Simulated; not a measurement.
**YNi2P2: magnetic states**

This session on YNi2P2 sets out to make a base run at the listed cell, then find which magnetic order is lowest, then follow the energy without spin against volume.

The COD entry's cell or inner coordinates are ideal or old and differ from later refinements, so a difference from it is no clean test against experiment.

Program: an electronic-structure code. Level of theory: DFT PBE, scalar-relativistic, plane waves, PAW. These are calculated values, not measurements.

### Step 1. The system as given

Symmetry: I4/mmm, No. 139, tetragonal system. The conventional cell has a = 3.859 Å, b = 3.859 Å, c = 9.332 Å, α = 90.00°, β = 90.00°, γ = 90.00°. Around Y (site symmetry 4/mmm) lie 8 P at 2.97 Å and 8 Ni at 3.03 Å. Around Ni (site symmetry -4m2) lie 4 P at 2.25 Å. P (site symmetry 4mm) is surrounded by 4 Ni at 2.25 Å and 1 P at 2.33 Å and 4 Y at 2.97 Å.

Structure file:

```xyz
5
Lattice="-1.9295 1.9295 4.6660 1.9295 -1.9295 4.6660 1.9295 1.9295 -4.6660" Properties=species:S:1:pos:R:3 pbc="T T T"
Y     0.0000    0.0000    0.0000
Ni    0.0000    1.9295    2.3330
Ni    1.9295    0.0000    2.3330
P     0.0000    0.0000    3.4995
P     0.0000    0.0000    5.8325
```

The structure comes from the Crystallography Open Database; it is used as listed.

### Step 2. Probe: one point at the start

input.yaml

```yaml
crystal:
  lattice:
    - [-1.9295, 1.9295, 4.666]
    - [1.9295, -1.9295, 4.666]
    - [1.9295, 1.9295, -4.666]
  atoms:
    - { symbol: "Y", position: [0.0, 0.0, 0.0] }
    - { symbol: Ni, position: [0.75, 0.25, 0.5], spin: 2.0 }
    - { symbol: Ni, position: [0.25, 0.75, 0.5], spin: 2.0 }
    - { symbol: P, position: [0.375, 0.375, 0.0] }
    - { symbol: P, position: [0.625, 0.625, 0.0] }
basis:
  ecutwfc: 420
kpoints:
  mp_grid: { grid: [6, 6, 6] }
hamiltonian:
  xc: pbe
scf:
  occupations: { method: gaussian, width: 0.1 }
output:
  forces: true
  stress: true
  eigenvalues: true
  populations: true
magnetization:
  spin_polarized: true
```

Started as:

```console
$ dft run input.yaml --threads 1 --pin off --max-ram 2560MiB --backend cpu --events-out ev --progress --plain --runs-dir out
```

The log of the run, shortened:

```text
[...]
WARN: the starting moments were not kept: the SCF closed with an absolute magnetisation of 1.5e-6 μB, where they sum to 4 μB in size (2 sites). That is at most 0.1 of that sum. Measured as dr2_m measures the in/out step, that magnetisation stands 5.2e-13 eV from none, at or under the [...]
SCF converged after 12 iterations
Magnetization: -0.0000 μB (28.5000 up, 28.5000 down)
Absolute magnetization: 0.0000 μB (∫|ρ↑−ρ↓|, with the PAW one-centre terms)
Spin contamination: 0.0000 ħ² per cell (⟨S²⟩ above its minimum at these occupations)
Per-site moments (μB) at R_I (Å): [(4.6055558014857034e-8, 1.2241359028125463), (-3.4574102339550544e-7, 0.9300656170148024), (-3.4574102338408823e-7, 0.9300656170148024), (1.0579249504660813e-7, 0.9300656170148024), (1.0579249505140118e-7, 0.9300656170148024)]
[...]
Entropy (-TS):   -0.008534 eV (-1.707 meV/atom)
Fermi energy:    15.475525 eV
[...]
--- Forces (eV/Å), atoms counted from 1 ---
  atom   1  Y     -0.00000000     0.00000000     0.00000000
  atom   2  Ni     0.00000000     0.00000000     0.00000000
  atom   3  Ni    -0.00000000     0.00000000     0.00000000
  atom   4  P      0.00000000    -0.00000000     0.24653440
  atom   5  P      0.00000000    -0.00000000    -0.24653440
[...]
--- Stress (GPa, compression-positive) ---
        3.463981       0.000000      -0.000000
        0.000000       3.463981      -0.000000
        0.000000       0.000000       2.814722
  P = ⅓ Tr σ = 3.2476 GPa (32.476 kbar)
--- Band table (eV; the first three rows and the last of 60) ---
[...]
--- Löwdin populations: 5 sites ---
  site symbol       q [e]    m [muB]
     0      Y     10.9158     0.0000
     1     Ni     17.5209    -0.0000
     2     Ni     17.5209    -0.0000
     3      P      5.1816     0.0000
     4      P      5.1816     0.0000
  spilling = 0.011914 (of n_electrons = 57.000000)
```

It took 18 s on 1 thread of Arm Neoverse V1, shared host; peak memory 0.49 GiB.

By site:

| atom | Löwdin electrons |
| --- | --- |
| Y1 | 10.92 |
| Ni2 | 17.52 |
| Ni3 | 17.52 |
| P4 | 5.18 |
| P5 | 5.18 |

The Löwdin counts miss 0.68 of the 57 electrons, which the atomic orbitals do not span, so they are no charges.

From the probe: pressure 3.2 GPa, largest force 0.25 eV/Å, gap on this mesh none (metal). By this gap the next run takes a mesh of 14×14×14.

### Step 3. Base run on a denser mesh

input.yaml

```yaml
crystal:
  lattice:
    - [-1.9295, 1.9295, 4.666]
    - [1.9295, -1.9295, 4.666]
    - [1.9295, 1.9295, -4.666]
  atoms:
    - { symbol: "Y", position: [0.0, 0.0, 0.0] }
    - { symbol: Ni, position: [0.75, 0.25, 0.5] }
    - { symbol: Ni, position: [0.25, 0.75, 0.5] }
    - { symbol: P, position: [0.375, 0.375, 0.0] }
    - { symbol: P, position: [0.625, 0.625, 0.0] }
basis:
  ecutwfc: 420
kpoints:
  mp_grid: { grid: [14, 14, 14] }
hamiltonian:
  xc: pbe
scf:
  occupations: { method: gaussian, width: 0.1 }
output:
  forces: true
  stress: true
  eigenvalues: true
  populations: true
```

Started as:

```console
$ dft run input.yaml --threads 1 --pin off --max-ram 2560MiB --backend cpu --events-out ev --progress --plain --runs-dir out
```

The log of the run, shortened:

```text
Warning: RAYON_NUM_THREADS=1 ignored (pool sized by the plan → 1); use --threads N
[...]
Pseudopotentials: kind: paw
Pseudopotential: Y, paw, valence charge 11, recommended cutoff 420 eV (normal), Y.paw
Pseudopotential: Ni, paw, valence charge 18, recommended cutoff 420 eV (normal), Ni.paw
Pseudopotential: P, paw, valence charge 5, recommended cutoff 420 eV (normal), P.paw
Functional definition: PBE
[...]
Crystal: 5 atoms, lattice volume = 69.486 Å³
[...]
--- Stress (GPa, compression-positive) ---
        3.354981       0.000000       0.000000
        0.000000       3.354981       0.000000
        0.000000       0.000000       3.205413
  P = ⅓ Tr σ = 3.3051 GPa (33.051 kbar)
--- Band table (eV; the first three rows and the last of 244) ---
[...]
--- Löwdin populations: 5 sites ---
  site symbol       q [e]
     0      Y     10.9126
     1     Ni     17.5210
     2     Ni     17.5210
     3      P      5.1824
     4      P      5.1824
  spilling = 0.011941 (of n_electrons = 57.000000)
```

Run time: 39 s. Hardware: 1 thread of Arm Neoverse V1, shared host; peak memory 0.67 GiB.

Per atom:

| atom | Löwdin electrons |
| --- | --- |
| Y1 | 10.91 |
| Ni2 | 17.52 |
| Ni3 | 17.52 |
| P4 | 5.18 |
| P5 | 5.18 |

The Löwdin counts miss 0.68 of the 57 electrons, which the atomic orbitals do not span, so they are no charges.

Read-out: -3408.9239 eV/atom at zero smearing, pressure 3.31 GPa, largest force 0.302 eV/Å and no gap on the mesh.

### Step 4. Magnetic start: large parallel starting moments

input.yaml

```yaml
crystal:
  lattice:
    - [-1.9295, 1.9295, 4.666]
    - [1.9295, -1.9295, 4.666]
    - [1.9295, 1.9295, -4.666]
  atoms:
    - { symbol: "Y", position: [0.0, 0.0, 0.0] }
    - { symbol: Ni, position: [0.75, 0.25, 0.5], spin: 3.5 }
    - { symbol: Ni, position: [0.25, 0.75, 0.5], spin: 3.5 }
    - { symbol: P, position: [0.375, 0.375, 0.0] }
    - { symbol: P, position: [0.625, 0.625, 0.0] }
basis:
  ecutwfc: 420
kpoints:
  mp_grid: { grid: [14, 14, 14] }
hamiltonian:
  xc: pbe
scf:
  occupations: { method: gaussian, width: 0.1 }
  lower_state_search: "off"
output:
  forces: true
  stress: true
  eigenvalues: true
  populations: true
  write_density: true
  write_potential: true
  elf: true
  volumetric_format: npy
magnetization:
  spin_polarized: true
```

Started as:

```console
$ dft run input.yaml --threads 1 --pin off --max-ram 2560MiB --backend cpu --events-out ev --progress --plain --runs-dir out
```

The log of the run:

```text
Warning: RAYON_NUM_THREADS=1 ignored (pool sized by the plan → 1); use --threads N
Engine: dft, aarch64-unknown-linux-gnu
[... 5 set-up lines as earlier in the session ...]
  parameter kappa = 0.804
  parameter beta = 0.06672455060314922
  exchange = pbe_x(kappa = kappa, mu = beta*pi^2/3)
  correlation = pbe_c(beta = beta)
Crystal: 5 atoms, lattice volume = 69.486 Å³
Basis set: ecut = 420 eV, 1355 PW (Γ), exchange–correlation on 80×80×80 points (8 copies of the dense FFT grid, shifted against one another)
Bands: 39, of which v1, the nominal top of the filled ones, is band 29 counted from 1 (28 counted from 0)
Symmetry: 16 space group operations
Space group: I4/mmm (ITA 139), of the structure as read, at distance tolerance 4.1e-5 Å
Magnetic group: BNS 139.531 (UNI 1191), of the structure as read, at distance tolerance 4.1e-5 Å
k-points: 244 of 2744
Non-local potential: Y, projectors of the file, l = 0: 3, l = 1: 2, l = 2: 2, l = 3: 1
Non-local potential: Ni, projectors of the file, l = 0: 3, l = 1: 2, l = 2: 3, l = 3: 1
Non-local potential: P, projectors of the file, l = 0: 2, l = 1: 2, l = 2: 2
PAW form: soft (Blöchl's): semilocal exchange-correlation on the pseudo side does not see the compensation charge
PAW one-centre angular grid: Y, 590 points (default); XC on 64 Gauss nodes
PAW one-centre angular grid: Ni, 590 points (default); XC on 64 Gauss nodes
PAW one-centre angular grid: P, 110 points (default); XC on 64 Gauss nodes
Initial density: superposition of atomic densities (chi_scale 0.1, normalization cell, long waves kept (reshape's long-wave potential 0.00 eV rms))
Starting moments: Σ|m| = 7 μB on 2 of 5 sites
Initial wavefunctions: pseudopotential atomic-orbital guess
Functional: x = pbe(κ = 0.804, μ = 0.2195149727645171), c = pbe(β = 0.06672455060314922)
SCF iter   1: F=—  HF=-17041.287345 eV  |F-HF|=—  |Δ(HF+E_count)|=         —  Δρ=2.10e-1 (↑2.10e-1 ↓1.04e-1)  dr2=7.32e0  dr2_m=1.53e1  M=2.272 μB ∫|m|=2.958 μB  β_m=0.30  ethr=3.10e-3  ⟨swp⟩=6.8  Hψ=76968  notcnv=0
preconditioner: auto → Kerker (q_TF=auto, 2.640 Å⁻¹)  [metal: Δε(μ)=0.004 eV  Ē_g=11.316 eV  σ=0.100 eV  W_gap=0.02  n_scr=22 (ndim 8)  ℏωp=27.8 eV  f_vac=0.000  D(μ)=2.21/eV (n_scr^D=14)]
spin=Collinear: Kerker preconditioning applied to the charge; magnetization (m = ρ↑ − ρ↓) channel mixes plain (no charge-response kernel on spin).
SCF iter   2: F=—  HF=-17042.346433 eV  |F-HF|=—  |Δ(HF+E_count)|=    1.06e0  Δρ=2.16e-1 (↑1.27e-1 ↓2.16e-1)  dr2=4.45e0  dr2_m=1.85e1  M=0.745 μB ∫|m|=1.566 μB  β_m=0.30  ethr=3.10e-3  ⟨swp⟩=2.5  Hψ=37693  notcnv=0  defer=1203
SCF iter   3: F=—  HF=-17043.097863 eV  |F-HF|=—  |Δ(HF+E_count)|=   7.51e-1  Δρ=1.40e-1 (↑1.09e-1 ↓1.40e-1)  dr2=7.79e-1  dr2_m=9.83e0  M=0.692 μB ∫|m|=1.429 μB  β_m=0.30  ethr=3.10e-3  ⟨swp⟩=2.1  Hψ=30534  notcnv=0  defer=1066
SCF iter   4: F=—  HF=-17043.764474 eV  |F-HF|=—  |Δ(HF+E_count)|=   6.67e-1  Δρ=1.05e-1 (↑1.05e-1 ↓7.85e-2)  dr2=3.06e-1  dr2_m=5.35e0  M=0.657 μB ∫|m|=1.313 μB  β_m=0.30  ethr=1.37e-3  ⟨swp⟩=2.7  Hψ=31241  notcnv=0  defer=1204
SCF iter   5: F=—  HF=-17044.049306 eV  |F-HF|=—  |Δ(HF+E_count)|=   2.85e-1  Δρ=8.23e-2 (↑7.00e-2 ↓8.23e-2)  dr2=1.21e-1  dr2_m=3.69e0  M=0.486 μB ∫|m|=0.995 μB  β_m=0.30  ethr=5.37e-4  ⟨swp⟩=2.1  Hψ=31567  notcnv=0  defer=1239
SCF iter   6: F=—  HF=-17044.261016 eV  |F-HF|=—  |Δ(HF+E_count)|=   2.12e-1  Δρ=6.40e-2 (↑5.61e-2 ↓6.40e-2)  dr2=5.37e-2  dr2_m=2.30e0  M=0.388 μB ∫|m|=0.825 μB  β_m=0.30  ethr=2.12e-4  ⟨swp⟩=2.0  Hψ=22468  notcnv=0  defer=1239
SCF iter   7: F=—  HF=-17044.392157 eV  |F-HF|=—  |Δ(HF+E_count)|=   1.31e-1  Δρ=4.86e-2 (↑4.86e-2 ↓4.51e-2)  dr2=5.67e-3  dr2_m=1.40e0  M=0.327 μB ∫|m|=0.700 μB  β_m=0.30  ethr=9.43e-5  ⟨swp⟩=2.0  Hψ=23053  notcnv=0  defer=1239
SCF iter   8: F=—  HF=-17044.474758 eV  |F-HF|=—  |Δ(HF+E_count)|=   8.26e-2  Δρ=3.79e-2 (↑3.79e-2 ↓3.72e-2)  dr2=5.02e-4  dr2_m=8.99e-1  M=0.266 μB ∫|m|=0.574 μB  β_m=0.30  ethr=9.95e-6  ⟨swp⟩=2.0  Hψ=28950  notcnv=0  defer=1230
Mixer restart at iter 8: flushing history
spin-set hold released at iteration 8 (site moments contracting): the magnetisation degrees of freedom join the quasi-Newton model from the next iteration; the mixer history was flushed
SCF iter   9: F=—  HF=-17044.527214 eV  |F-HF|=—  |Δ(HF+E_count)|=   5.25e-2  Δρ=3.05e-2 (↑3.05e-2 ↓2.96e-2)  dr2=5.50e-4  dr2_m=5.77e-1  M=0.220 μB ∫|m|=0.473 μB  β_m=0.54  ethr=8.80e-7  ⟨swp⟩=2.3  Hψ=31571  notcnv=0  defer=1230
SCF iter  10: F=—  HF=-17044.620622 eV  |F-HF|=—  |Δ(HF+E_count)|=   9.34e-2  Δρ=8.42e-3 (↑3.78e-3 ↓8.42e-3)  dr2=1.11e-2  dr2_m=2.36e-2  M=0.046 μB ∫|m|=0.116 μB  β_m=0.53  ethr=8.80e-7  ⟨swp⟩=3.2  Hψ=41300  notcnv=0  defer=1230
SCF iter  11: F=—  HF=-17044.624328 eV  |F-HF|=—  |Δ(HF+E_count)|=   3.71e-3  Δρ=2.64e-3 (↑2.64e-3 ↓1.19e-3)  dr2=6.37e-3  dr2_m=4.51e-4  M=0.002 μB ∫|m|=0.033 μB  β_m=0.42  ethr=8.80e-7  ⟨swp⟩=2.5  Hψ=39554  notcnv=0  defer=1237
SCF iter  12: F=—  HF=-17044.623684 eV  |F-HF|=—  |Δ(HF+E_count)|=   6.44e-4  Δρ=4.85e-4 (↑3.38e-4 ↓4.85e-4)  dr2=8.11e-5  dr2_m=8.84e-5  M=-0.001 μB ∫|m|=0.019 μB  β_m=0.70  ethr=8.80e-7  ⟨swp⟩=2.0  Hψ=32423  notcnv=0  defer=1244
SCF iter  13: F=—  HF=-17044.623890 eV  |F-HF|=—  |Δ(HF+E_count)|=   2.06e-4  Δρ=9.09e-5 (↑9.09e-5 ↓8.50e-5)  dr2=1.13e-6  dr2_m=4.76e-6  M=-0.001 μB ∫|m|=0.003 μB  β_m=0.85  ethr=1.42e-7  ⟨swp⟩=2.0  Hψ=26710  notcnv=0  defer=1244
SCF iter  14: F=—  HF=-17044.623897 eV  |F-HF|=—  |Δ(HF+E_count)|=   7.36e-6  Δρ=3.03e-5 (↑3.03e-5 ↓1.68e-5)  dr2=5.16e-7  dr2_m=2.07e-7  M=-0.000 μB ∫|m|=0.001 μB  β_m=0.92  ethr=1.98e-9  ⟨swp⟩=2.2  Hψ=30407  notcnv=0  defer=1244
iter 15 did not close the SCF: its close was put off for a magnetic moment that had not settled (scf_convergence_deferred on its scf_iter line)
SCF iter  15: F=-17044.623898 eV  HF=-17044.623898 eV  |F-HF|=8.72e-8  |Δ(HF+E_count)|=   5.52e-7  Δρ=8.79e-6 (↑8.79e-6 ↓6.06e-6)  dr2=9.16e-8  dr2_m=5.31e-9  M=0.000 μB ∫|m|=0.000 μB  β_m=0.92  ethr=1.75e-10  ⟨swp⟩=12.4  Hψ=136463  notcnv=0
iter 16 did not close the SCF: its close was put off for a magnetic moment that had not settled (scf_convergence_deferred on its scf_iter line)
SCF iter  16: F=-17044.623898 eV  HF=-17044.623898 eV  |F-HF|=5.07e-8  |Δ(HF+E_count)|=   2.54e-9  Δρ=5.38e-6 (↑5.38e-6 ↓4.66e-6)  dr2=5.72e-8  dr2_m=1.77e-10  M=-0.000 μB ∫|m|=0.000 μB  β_m=0.96  ethr=1.61e-10  ⟨swp⟩=5.8  Hψ=106713  notcnv=0
SCF iter  17: F=-17044.623898 eV  HF=-17044.623898 eV  |F-HF|=1.57e-8  |Δ(HF+E_count)|=   3.31e-9  Δρ=2.88e-6 (↑2.88e-6 ↓2.43e-6)  dr2=1.40e-8  dr2_m=4.58e-11  M=-0.000 μB ∫|m|=0.000 μB  ethr=1.00e-10  ⟨swp⟩=5.5  Hψ=93182  notcnv=0
WARN: the starting moments were not kept: the SCF closed with an absolute magnetisation of 8.1e-6 μB, where they sum to 7 μB in size (2 sites). That is at most 0.1 of that sum. Measured as dr2_m measures the in/out step, that magnetisation stands 2.6e-11 eV from none, at or under the dr2_threshold of 1.0e-7 eV: it is no larger than a step whose dr2_m would equal this threshold. The system may hold no moment; this SCF shows only that its start led to no more than that. To try another start: raise the starting moments (crystal.atoms[].spin, magnetization.per_species, magnetization.initial_magnetization, or on a non-collinear deck that types none of these the spinor_matrix: blocks that start its atoms; where the total moment is fixed, keep their sum and leave initial_magnetization as it is; typed ones take the place of any that the run laid by itself, positive ones on a crystal's lanthanoids without a Hubbard term where scf.initial_density.shell_occupations: [] is typed) or, if the notice of its spin-set hold's release reads "site moments contracting" or "site moments show no strong build", lengthen the hold (scf.mixing.spin_hold: { on: { confirm: 4 } }). Each may lead to a state that holds a moment. A second SCF, from the converged charge density, with the starting moments and any scf.initial_density.shell_occupations laid on it anew, would have followed, and was not run: the deck does not ask for one (magnetization.retry_lost_moments is false, the default). To let it run, set magnetization.retry_lost_moments: true and run the deck again, where that key's refused combinations let it; where memory then withholds it, that run's warning says so.
SCF 1 converged in 17 iterations: F = -17044.623898 eV  dr2 = 1.40e-8
SCF converged after 17 iterations
Magnetization: -0.0000 μB (28.5000 up, 28.5000 down)
Absolute magnetization: 0.0000 μB (∫|ρ↑−ρ↓|, with the PAW one-centre terms)
Spin contamination: 0.0000 ħ² per cell (⟨S²⟩ above its minimum at these occupations)
Per-site moments (μB) at R_I (Å): [(-3.068771046018625e-7, 1.2241359028125463), (-1.7789733538086658e-6, 0.9300656170148024), (-1.7789733538010431e-6, 0.9300656170148024), (4.7311124433188185e-7, 0.9300656170148024), (4.731112443303337e-7, 0.9300656170148024)]
Free energy (F): -17044.623898 eV
Harris-Foulkes:  -17044.623898 eV  (|F-HF|=1.57e-8)
Internal energy: -17044.614961 eV  (E = F + TS)
E sigma→0 (E₀):  -17044.619430 eV
Entropy (-TS):   -0.008937 eV (-1.787 meV/atom)
Fermi energy:    15.524790 eV
--- Per-component energies (eV) ---
  E_band       = -660.175083
  E_kinetic    = 1027.695019
  E_local      = -9895.835634  (includes V_loc(G=0)·N_el)
  E_nonlocal   = 1391.198608
  E_hartree    = 4247.510511
  E_xc         = -473.418107
  E_vxc        = -549.564901  (∫ρ·V_xc dr)
  E_paw        = -7228.720875  (= ΣΔE_a)
  E_vpaw       = -1128.675289  (= ΣTr[D̂ρ^β])
  E_aug_tail   = 0.001048  (compensation charges beyond the density's cutoff)
  E_ewald      = -6113.045530
  E_smearing   = -0.008937  (= −TS)
  E_closure    = 0.000000  (closes the sum)
  Σ components = -17044.623898   (vs F -17044.623898, Δ=0.00e0)
--- Forces (eV/Å), atoms counted from 1 ---
  atom   1  Y     -0.00000000     0.00000000     0.00000000
  atom   2  Ni    -0.00000000     0.00000000     0.00000000
  atom   3  Ni     0.00000000     0.00000000     0.00000000
  atom   4  P      0.00000000     0.00000000     0.30222789
  atom   5  P     -0.00000000    -0.00000000    -0.30222789
  max |Σ_I F_I| component: 1.11e-16 eV/Å
--- Stress (GPa, compression-positive) ---
        3.356240       0.000000       0.000000
        0.000000       3.356240      -0.000000
       -0.000000      -0.000000       3.205905
  P = ⅓ Tr σ = 3.3061 GPa (33.061 kbar)
--- Band table (eV; the first three rows and the last of 488) ---
  k-point 0 ↑: bands = ["-88.0603", "-88.0540", "-48.5286", "-48.5206", "-48.4750", "-48.4750", "-48.4349", "-48.4349", "-26.9834", "-7.0816", "-7.0151", "-7.0151", "1.3475", "5.3369", "7.7413", "10.7246", "10.7246", "11.5935", "11.5935", "11.8440", "11.9395", "13.2203", "13.3006", "13.6841", "13.6841", "13.7652", "14.2771", "14.5235", "15.7224", "15.7224", "18.0150", "18.6852", "18.7909", "19.1385", "19.1804", "20.7049", "20.7049", "22.7122", "23.9948"]
  k-point 1 ↑: bands = ["-88.0601", "-88.0541", "-48.5284", "-48.5208", "-48.4752", "-48.4728", "-48.4371", "-48.4347", "-26.9823", "-7.0791", "-7.0289", "-7.0235", "1.4356", "5.3126", "7.8147", "10.5215", "10.7162", "11.3676", "11.6322", "11.9107", "11.9921", "13.2142", "13.2645", "13.6493", "13.6548", "13.6978", "14.1996", "14.5848", "15.3642", "16.0374", "18.2444", "18.8357", "19.1340", "19.1399", "19.2503", "20.7149", "20.8030", "22.6751", "23.2232"]
  k-point 2 ↑: bands = ["-88.0597", "-88.0546", "-48.5278", "-48.5213", "-48.4758", "-48.4667", "-48.4433", "-48.4342", "-26.9794", "-7.0723", "-7.0643", "-7.0469", "1.6771", "5.2547", "7.9950", "10.0799", "10.6987", "10.8185", "11.7309", "12.0678", "12.1006", "13.1624", "13.2199", "13.5526", "13.5575", "13.5614", "14.0741", "14.6823", "14.8931", "16.7978", "18.4136", "18.4345", "19.1229", "20.0429", "20.2682", "20.6346", "20.7686", "21.7219", "23.0962"]
  k-point 243 ↓: bands = ["-88.0603", "-88.0540", "-48.5287", "-48.5206", "-48.4750", "-48.4750", "-48.4349", "-48.4349", "-26.9826", "-7.1214", "-7.0153", "-7.0153", "2.4035", "3.2393", "9.3323", "10.9082", "10.9082", "11.1158", "11.1158", "11.9152", "12.0006", "12.2444", "13.8318", "13.9904", "13.9904", "14.2393", "14.5235", "15.5825", "16.9170", "17.4020", "17.4020", "17.7749", "17.8534", "18.7395", "19.4680", "19.4680", "19.7846", "19.7846", "20.4529"]
--- Löwdin populations: 5 sites ---
  site symbol       q [e]    m [muB]
     0      Y     10.9125    -0.0000
     1     Ni     17.5210    -0.0000
     2     Ni     17.5210    -0.0000
     3      P      5.1824     0.0000
     4      P      5.1824     0.0000
  spilling = 0.011941 (of n_electrons = 57.000000)
```

It took 3.3 min on 1 thread of Arm Neoverse V1, shared host; peak memory 1 GiB.

Site by site:

| atom | Löwdin electrons |
| --- | --- |
| Y1 | 10.91 |
| Ni2 | 17.52 |
| Ni3 | 17.52 |
| P4 | 5.18 |
| P5 | 5.18 |

The Löwdin counts miss 0.68 of the 57 electrons, which the atomic orbitals do not span, so they are no charges.

The maps below are laid out on this run's own conventional cell (a, b, c = 3.859, 3.859, 9.332 Å).

Density in a lattice plane of the grid's cell (edges 3.86 and 9.33 Å, at 0.000 of the third edge), which holds Y and Ni and P.

Ten even steps from ' ' (0.09 e/Å³) to '@' (60.75 e/Å³):
```
                    
                    
                    
          ..        
        ::@@::      
          ..        
                    
                    
                    
                    
                    
                    
                    
          ..        
        ::@@::      
          ..        
                    
                    
                    
                    
```
Columns run along the first of these edges and rows up along the second, over one cell in 10 and 20 even steps from the bottom left corner. Atoms in the plane (fractional): Y at (0.00, 0.00), Ni at (0.50, 0.75), Ni at (0.50, 0.25), P at (0.00, 0.38), P at (0.00, 0.62).

ELF in the same plane.

Values, 12 rows by 6 columns:
```
0.81 0.45 0.15 0.30 0.15 0.45
0.09 0.19 0.20 0.22 0.20 0.19
0.47 0.35 0.28 0.73 0.28 0.35
0.04 0.76 0.25 0.22 0.26 0.76
0.09 0.69 0.56 0.30 0.56 0.69
0.76 0.58 0.25 0.13 0.25 0.58
0.09 0.69 0.56 0.30 0.56 0.69
0.04 0.76 0.26 0.22 0.25 0.76
0.47 0.35 0.28 0.73 0.28 0.35
0.09 0.19 0.20 0.22 0.20 0.19
0.81 0.45 0.15 0.30 0.15 0.45
0.33 0.84 0.11 0.13 0.11 0.84
```
Columns run along the first of these edges and rows up along the second, over one cell in 6 and 12 even steps from the bottom left corner. Atoms in the plane (fractional): Y at (0.00, 0.00), Ni at (0.50, 0.75), Ni at (0.50, 0.25), P at (0.00, 0.38), P at (0.00, 0.62).

Both are smooth fields of the valence electrons: close to the nuclei they are not physical.

Outside the cores ELF peaks at 0.81 on the P–Ni line, 0.8 Å from P; 0.78 on the P–P line, 1.0 Å from P.

Result: -3408.9239 eV/atom at zero smearing, pressure 3.31 GPa, largest force 0.302 eV/Å and no gap on the mesh. The moments have vanished. The log warns that the starting moments were lost.

(Continued in part 2 of 2.)
